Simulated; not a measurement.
# InP (Fm-3m): notebook

Runs on InP. Level: LDA. Tasks: single point, equation of state.

All numbers are computed with an electronic-structure code; they aren't measurements. Logs are shortened: lines on timing, memory, paths and dates and some standing lists are left out, and cuts for length are marked.

## (1) The crystal as given

It takes space group Fm-3m (No. 225, cubic). Conventional cell: a = 5.538 Å, b = 5.538 Å, c = 5.538 Å, α = 90.00°, β = 90.00°, γ = 90.00°. In (site symmetry m-3m) is surrounded by 6 P at 2.77 Å. P (site symmetry m-3m) is surrounded by 6 In at 2.77 Å.

Measurements of this composition are mostly on another form, of space group No. 216.

## (2) Single point, LDA, 19.95 Å³/atom (volume scaled by 0.94)

The input, input.yaml:

```yaml
crystal:
  lattice:
    - [0.0, 2.7123113237, 2.7123113237]
    - [2.7123113237, 0.0, 2.7123113237]
    - [2.7123113237, 2.7123113237, 0.0]
  atoms:
    - { symbol: In, position: [0.0, 0.0, 0.0] }
    - { symbol: P, position: [0.5, 0.5, 0.5] }
kpoints:
  mp_grid: { grid: [8, 8, 8] }
scf:
  occupations: { method: fermi_dirac, width: 0.05 }
hamiltonian:
  xc: lda
  pseudopotentials: { kind: all_electron, lapw: { basis_error: 0.001 } }
output:
  forces: true
  stress: true
  eigenvalues: true
```

Potentials or basis: all-electron LAPW, scalar-relativistic.

Command:

```sh
dft run input.yaml --threads 1 --pin off --max-ram 3072MiB --backend cpu --events-out ev --progress --plain --runs-dir out
```

The log of the run:

```text
Warning: RAYON_NUM_THREADS=1 ignored (pool sized by the plan → 1); use --threads N
LAPW: plane waves up to 7.357 Å⁻¹, error target 1.0e-3 eV per atom; small_component_spin mean_spin; P in spheres of 1.175 Å, 13 of its electrons in bands, Dirac shells []; In in spheres of 1.537 Å, 21 of its electrons in bands, Dirac shells [] (how accurate: hamiltonian.pseudopotentials.lapw.basis_error, Limitations)
Engine: dft, x86_64-unknown-linux-gnu
Pseudopotentials: kind: all_electron
Pseudopotential: In, LAPW, valence charge 21, lapw/all_electron/scalar/gaussian/In, Koelling and Harmon's equation, gaussian nucleus
Pseudopotential: P, LAPW, valence charge 13, lapw/all_electron/scalar/gaussian/P, Koelling and Harmon's equation, gaussian nucleus
Functional definition: SPW92
  exchange = slater_x
  correlation = pw_c
Crystal: 2 atoms, lattice volume = 39.907 Å³
Basis set: ecut = 206.23446076101143 eV, 283 PW (Γ), exchange–correlation at level 2
Bands: 21, of which v1, the nominal top of the filled ones, is band 17 counted from 1 (16 counted from 0)
Symmetry: 48 space group operations
Space group: Fm-3m (ITA 225), of the structure as read, at distance tolerance 3.4e-5 Å
k-points: 29 of 512
Non-local potential: In, projectors of the file, none
Non-local potential: P, projectors of the file, none
Initial density: superposition of atomic densities (chi_scale 0.1, normalization cell, long waves kept (reshape's long-wave potential 0.00 eV rms))
Initial wavefunctions: plane waves of lowest kinetic energy (no species holds an atomic orbital)
Functional: x = slater, c = lda
iter 1 solved again at ethr=2.09e-3 eV; its pass at ethr=1.00e-1 eV (dr2=7.11e-1 eV) is discarded
SCF iter   1: F=—  HF=-169185.194531 eV  |F-HF|=—  |Δ(HF+E_count)|=         —  Δρ=3.12e-2  dr2=7.12e-1  ethr=2.09e-3  ⟨swp⟩=2.0  Hψ=4061  notcnv=0
preconditioner: auto → Kerker (q_TF=auto, 2.656 Å⁻¹)  [metal: Δε(μ)=0.063 eV  Ē_g=14.320 eV  σ=0.050 eV  W_gap=0.29  n_scr=14 (ndim 8)  ℏωp=24.9 eV  f_vac=0.000  D(μ)=0.72/eV (n_scr^D=0)]
SCF iter   2: F=—  HF=-169184.909672 eV  |F-HF|=—  |Δ(HF+E_count)|=   2.85e-1  Δρ=1.56e-2  dr2=1.72e-1  ethr=2.09e-3  ⟨swp⟩=2.0  Hψ=1805  notcnv=0
SCF iter   3: F=—  HF=-169184.871211 eV  |F-HF|=—  |Δ(HF+E_count)|=   3.85e-2  Δρ=8.47e-3  dr2=5.17e-2  ethr=5.07e-4  ⟨swp⟩=2.0  Hψ=1800  notcnv=0
iter 4 solved again at ethr=1.26e-5 eV; its pass at ethr=1.52e-4 eV (dr2=4.27e-3 eV) is discarded
SCF iter   4: F=—  HF=-169184.862562 eV  |F-HF|=—  |Δ(HF+E_count)|=         —  Δρ=2.71e-3  dr2=4.26e-3  ethr=1.26e-5  ⟨swp⟩=2.0  Hψ=3051  notcnv=0
the basis was enlarged: its passes take 1.5 MiB over the memory plan, 1 of 1 planned eigensolver slots
SCF iter   5: F=—  HF=-169184.861352 eV  |F-HF|=—  |Δ(HF+E_count)|=   1.21e-3  Δρ=6.03e-4  dr2=2.18e-4  ethr=1.25e-5  ⟨swp⟩=2.0  Hψ=1693  notcnv=0
SCF iter   6: F=—  HF=-169184.861338 eV  |F-HF|=—  |Δ(HF+E_count)|=   1.39e-5  Δρ=2.33e-4  dr2=1.89e-5  ethr=6.42e-7  ⟨swp⟩=2.0  Hψ=1693  notcnv=0
SCF iter   7: F=—  HF=-169184.861342 eV  |F-HF|=—  |Δ(HF+E_count)|=   3.63e-6  Δρ=5.19e-5  dr2=1.06e-6  ethr=5.55e-8  ⟨swp⟩=2.0  Hψ=1693  notcnv=0
SCF iter   8: F=—  HF=-169184.861342 eV  |F-HF|=—  |Δ(HF+E_count)|=   9.14e-9  Δρ=1.37e-5  dr2=1.36e-7  ethr=3.13e-9  ⟨swp⟩=2.0  Hψ=1693  notcnv=0
SCF iter   9: F=-169184.861342 eV  HF=-169184.861342 eV  |F-HF|=7.13e-9  |Δ(HF+E_count)|=   1.76e-8  Δρ=5.75e-6  dr2=2.19e-8  ethr=4.01e-10  ⟨swp⟩=2.0  Hψ=1693  notcnv=0
SCF 1 converged in 9 iterations: F = -169184.861342 eV  dr2 = 2.19e-8
SCF converged after 9 iterations
Free energy (F): -169184.861342 eV
Harris-Foulkes:  -169184.861342 eV  (|F-HF|=7.13e-9)
Internal energy: -169184.848216 eV  (E = F + TS)
E sigma→0 (E₀):  -169184.854779 eV
Entropy (-TS):   -0.013126 eV (-6.563 meV/atom)
Fermi energy:    12.575530 eV
--- Per-component energies (eV) ---
  E_band       = -1469.401150
  E_kinetic    = 177098.120493
  E_xc         = -4812.322737
  E_electrostatic = -341470.645972  (all electrons and nuclei)
  E_smearing   = -0.013126  (= −TS)
  E_closure    = 0.000000  (closes the sum)
  E_atoms      = -169175.566580  (free atoms, spherical and without spin; not in F)
  Σ components = -169184.861342   (vs F -169184.861342, Δ=0.00e0)
  Basis errors (estimates in eV, not in F): energy 3.4e-4 per atom: plane waves 3.2e-4 (1.8e-4 summed), levels above the bands 7.7e-63, relativity 2.1e-9, radial functions 1.4e-5, core shells 7.3e-9; eigenvalues (radial functions only) 1.7e-6; not estimated: angular momenta, meshes, grids; target (lapw.basis_error) 1.0e-3; muffin-tin radii P 1.175 Å, In 1.537 Å
--- Forces (eV/Å), atoms counted from 1 ---
  atom   1  In    -0.00000000     0.00000000     0.00000000
  atom   2  P      0.00000000    -0.00000000    -0.00000000
  max |Σ_I F_I| component: 4.60e-31 eV/Å
--- Stress (GPa, compression-positive) ---
       -0.464495       0.000000       0.000000
        0.000000      -0.464495       0.000000
        0.000000       0.000000      -0.464495
  P = ⅓ Tr σ = -0.4645 GPa (-4.645 kbar)
--- Band table (eV; the first three rows and the last of 29) ---
  k-point 0: bands = ["-154.4056", "-105.7548", "-105.7548", "-105.7548", "-102.2992", "-60.8987", "-60.8987", "-60.8987", "-1.7576", "-1.7576", "-1.7292", "-1.7292", "-1.7292", "-0.0065", "12.1681", "12.1681", "12.1681", "13.3315", "19.6085", "19.6085", "19.6085"]
  k-point 1: bands = ["-154.4056", "-105.7548", "-105.7548", "-105.7548", "-102.2992", "-60.8988", "-60.8987", "-60.8987", "-1.7671", "-1.7671", "-1.7304", "-1.7162", "-1.7162", "0.2033", "10.4757", "12.2086", "12.2086", "14.6719", "18.6253", "19.1542", "19.1542"]
  k-point 2: bands = ["-154.4056", "-105.7548", "-105.7548", "-105.7548", "-102.2992", "-60.8991", "-60.8988", "-60.8988", "-1.7951", "-1.7951", "-1.7365", "-1.6796", "-1.6796", "0.8151", "8.3044", "12.3442", "12.3442", "15.3820", "17.5217", "17.5217", "18.0834"]
  k-point 28: bands = ["-154.4056", "-105.7548", "-105.7548", "-105.7548", "-102.2991", "-60.8993", "-60.8993", "-60.8991", "-2.0480", "-1.7641", "-1.7008", "-1.7008", "-1.5868", "3.6793", "7.4591", "8.2826", "8.2826", "15.0432", "17.1171", "19.2345", "19.2345"]
```

Run time: 7 s. Hardware: 1 thread of AMD EPYC 7R43 (Zen 3), shared host; peak memory 0.3 GiB.

Results:

| Item | Value |
| --- | --- |
| Free energy | -169184.8613 eV |
| Pressure | -0.5 GPa |
| Band gap on the k mesh | none (metal or under the smearing width) |

## (3) Single point, LDA, 20.38 Å³/atom (volume scaled by 0.96)

Changes to input.yaml since step 2:

```diff
@@ -2,5 +2,5 @@
   lattice:
-    - [0.0, 2.7123113237, 2.7123113237]
-    - [2.7123113237, 0.0, 2.7123113237]
-    - [2.7123113237, 2.7123113237, 0.0]
+    - [0.0, 2.731412737, 2.731412737]
+    - [2.731412737, 0.0, 2.731412737]
+    - [2.731412737, 2.731412737, 0.0]
   atoms:
```

Potentials or basis: all-electron LAPW, scalar-relativistic.

Command:

```sh
dft run input.yaml --threads 1 --pin off --max-ram 3072MiB --backend cpu --events-out ev --progress --plain --runs-dir out
```

Run time: 9.5 s. Hardware: 1 thread of AMD EPYC 7R43 (Zen 3), shared host; peak memory 0.31 GiB.

The run converged. Its results:

| Item | Value |
| --- | --- |
| Free energy | -169184.8542 eV |
| Pressure | -2.2 GPa |
| Band gap on the k mesh | none (metal or under the smearing width) |

## (4) Single point, LDA, 20.80 Å³/atom (volume scaled by 0.98)

Changes to input.yaml since step 3:

```diff
@@ -2,5 +2,5 @@
   lattice:
-    - [0.0, 2.731412737, 2.731412737]
-    - [2.731412737, 0.0, 2.731412737]
-    - [2.731412737, 2.731412737, 0.0]
+    - [0.0, 2.7502506615, 2.7502506615]
+    - [2.7502506615, 0.0, 2.7502506615]
+    - [2.7502506615, 2.7502506615, 0.0]
   atoms:
```

Command:

```sh
dft run input.yaml --threads 1 --pin off --max-ram 3072MiB --backend cpu --events-out ev --progress --plain --runs-dir out
```

Wall time 8.3 s (1 thread of AMD EPYC 7R43 (Zen 3), shared host); peak memory 0.3 GiB.

It converged, with:

- Free energy: -169184.8383 eV
- Pressure: -3.7 GPa
- Band gap on the k mesh: none (metal or under the smearing width)

## (5) Single point, LDA, 21.23 Å³/atom

Changes to input.yaml since step 4:

```diff
@@ -2,5 +2,5 @@
   lattice:
-    - [0.0, 2.7502506615, 2.7502506615]
-    - [2.7502506615, 0.0, 2.7502506615]
-    - [2.7502506615, 2.7502506615, 0.0]
+    - [0.0, 2.768834, 2.768834]
+    - [2.768834, 0.0, 2.768834]
+    - [2.768834, 2.768834, 0.0]
   atoms:
```

Command:

```sh
dft run input.yaml --threads 1 --pin off --max-ram 3072MiB --backend cpu --events-out ev --progress --plain --runs-dir out
```

Wall time 8.8 s (1 thread of AMD EPYC 7R43 (Zen 3), shared host); peak memory 0.3 GiB.

Results (log left out):

| Item | Value |
| --- | --- |
| Free energy | -169184.8148 eV |
| Pressure | -5.1 GPa |
| Band gap on the k mesh | none (metal or under the smearing width) |

## (6) Single point, LDA, 21.65 Å³/atom (volume scaled by 1.02)

Changes to input.yaml since step 5:

```diff
@@ -2,5 +2,5 @@
   lattice:
-    - [0.0, 2.768834, 2.768834]
-    - [2.768834, 0.0, 2.768834]
-    - [2.768834, 2.768834, 0.0]
+    - [0.0, 2.7871711834, 2.7871711834]
+    - [2.7871711834, 0.0, 2.7871711834]
+    - [2.7871711834, 2.7871711834, 0.0]
   atoms:
```

Potentials or basis: all-electron LAPW, scalar-relativistic.

Command:

```sh
dft run input.yaml --threads 1 --pin off --max-ram 3072MiB --backend cpu --events-out ev --progress --plain --runs-dir out
```

Run time: 9.8 s. Hardware: 1 thread of AMD EPYC 7R43 (Zen 3), shared host; peak memory 0.29 GiB.

The run converged. Its results:

* Free energy: -169184.7846 eV
* Pressure: -6.3 GPa
* Band gap on the k mesh: none (metal or under the smearing width)

## (7) Single point, LDA, 22.08 Å³/atom (volume scaled by 1.04)

Changes to input.yaml since step 6:

```diff
@@ -2,5 +2,5 @@
   lattice:
-    - [0.0, 2.7871711834, 2.7871711834]
-    - [2.7871711834, 0.0, 2.7871711834]
-    - [2.7871711834, 2.7871711834, 0.0]
+    - [0.0, 2.8052702047, 2.8052702047]
+    - [2.8052702047, 0.0, 2.8052702047]
+    - [2.8052702047, 2.8052702047, 0.0]
   atoms:
```

Command:

```sh
dft run input.yaml --threads 1 --pin off --max-ram 3072MiB --backend cpu --events-out ev --progress --plain --runs-dir out
```

Run time: 8.2 s. Hardware: 1 thread of AMD EPYC 7R43 (Zen 3), shared host; peak memory 0.29 GiB.

The run converged. Its results:

```yaml
Free_energy: -169184.7486 eV
Pressure: -7.3 GPa
Band_gap_on_the_k_mesh: none (metal or under the smearing width)
```

## (8) Single point, LDA, 22.50 Å³/atom (volume scaled by 1.06)

Changes to input.yaml since step 7:

```diff
@@ -2,5 +2,5 @@
   lattice:
-    - [0.0, 2.8052702047, 2.8052702047]
-    - [2.8052702047, 0.0, 2.8052702047]
-    - [2.8052702047, 2.8052702047, 0.0]
+    - [0.0, 2.8231386496, 2.8231386496]
+    - [2.8231386496, 0.0, 2.8231386496]
+    - [2.8231386496, 2.8231386496, 0.0]
   atoms:
```

Command:

```sh
dft run input.yaml --threads 1 --pin off --max-ram 3072MiB --backend cpu --events-out ev --progress --plain --runs-dir out
```

Wall time 10 s (1 thread of AMD EPYC 7R43 (Zen 3), shared host); peak memory 0.3 GiB.

It converged, with:

```yaml
Free_energy: -169184.7076 eV
Pressure: -8.2 GPa
Band_gap_on_the_k_mesh: none (metal or under the smearing width)
```

## (9) Equation of state, LDA

Potentials or basis: all-electron LAPW, scalar-relativistic.

This step only gathers the single runs of the series.

What came out:

- Equilibrium volume: 19.86 Å³/atom (rough: see the caveat)
- Bulk modulus: 91 GPa (rough)

Energy against volume, from the lowest point:
```csv
volume (Å³/atom),energy (meV/atom)
19.953,0.00
20.378,3.59
20.803,11.52
21.227,23.27
21.652,38.38
22.076,56.38
22.501,76.85
```

Caveat: the minimum lies near or beyond the end of the volumes run.
